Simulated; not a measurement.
# LaSe (Pm-3m): an equation of state far from equilibrium

One table from this session's results is given with a row withheld; the runs are named, their logs left out.

Method: DFT PBEsol, scalar-relativistic, plane waves, PAW.

## Starting point

Symmetry: Pm-3m, No. 221, cubic system. The conventional cell has a = 3.651 Å, b = 3.651 Å, c = 3.651 Å, α = 90.00°, β = 90.00°, γ = 90.00°. La (site symmetry m-3m) is surrounded by 8 Se at 3.16 Å. Se (site symmetry m-3m) has 8 La at 3.16 Å as nearest neighbours.

Structure file:

```
La Se
1.0
     3.65141    0.00000    0.00000
     0.00000    3.65141    0.00000
     0.00000    0.00000    3.65141
La Se
1 1
Direct
  0.00000 0.00000 0.00000
  0.50000 0.50000 0.50000
```

An earlier run at PBEsol left this cell at 24.342 Å³/atom and 0.00 GPa (12×12×12 mesh).

Set-up of the first run:

input.yaml

```yaml
crystal:
  lattice:
    - [3.6020596264, 0.0, 0.0]
    - [0.0, 3.6020596264, 0.0]
    - [0.0, 0.0, 3.6020596264]
  atoms:
    - { symbol: La, position: [0.0, 0.0, 0.0] }
    - { symbol: Se, position: [0.5, 0.5, 0.5] }
basis:
  ecutwfc: 420
  ecutrho_ratio: 4
kpoints:
  mp_grid: { grid: [12, 12, 12] }
hamiltonian:
  xc: pbesol
scf:
  occupations: { method: gaussian, width: 0.05 }
output:
  forces: true
  stress: true
  eigenvalues: true
```

Command:

```sh
dft run input.yaml --threads 2 --pin off --max-ram 5120MiB --backend cpu --events-out ev --progress --plain --runs-dir out
```

Among the steps run: Volume × 0.96; Volume × 1.04; Volume × 0.92; Volume × 0.88; Volume × 0.84; Volume × 0.8.

One of the session's tables, all rows but one given; the rest of the session is left out.

```
volume (Å³/atom)  energy above the lowest (meV/atom)  pressure (GPa)
          19.473                               349.9            28.0
          20.447                               205.8            19.7
          21.421                               106.6            13.1
          22.394                                43.9             7.8
          23.368                                   ?               ?
          24.342                                 0.0             0.0
          25.315                                 8.8            -2.8
```

Estimate the missing values for volume (Å³/atom) = 23.368.

Worked estimate for «energy above the lowest (meV/atom)». A straight line through the neighbours (22.394, 43.9) and (24.342, 0.0) gives 43.9 + (0.0 − 43.9) × (23.368 − 22.394) / (24.342 − 22.394) = 21.9; a parabola fitted to 4 rows on both sides gives 10.0.

As computed: energy above the lowest (meV/atom): 10.2; pressure (GPa): 3.5. In «energy above the lowest (meV/atom)» the line misses by +11.7 and the parabola by -0.2.

Limits of these values: The k mesh is not the same at all volumes. Other structures may be lower in enthalpy at these pressures.

Wall-clock times with 2 atoms in the input, where recorded: PBEsol single point (6 runs), 3.7 to 5.1 s each; PBEsol cell relaxation, 8.3 s. They ran on 2 threads of Intel Xeon at 2.5 GHz (Skylake/Cascade Lake). The times give a sense of scale, and aren't a controlled comparison. The hosts were shared, and the program was a development build.
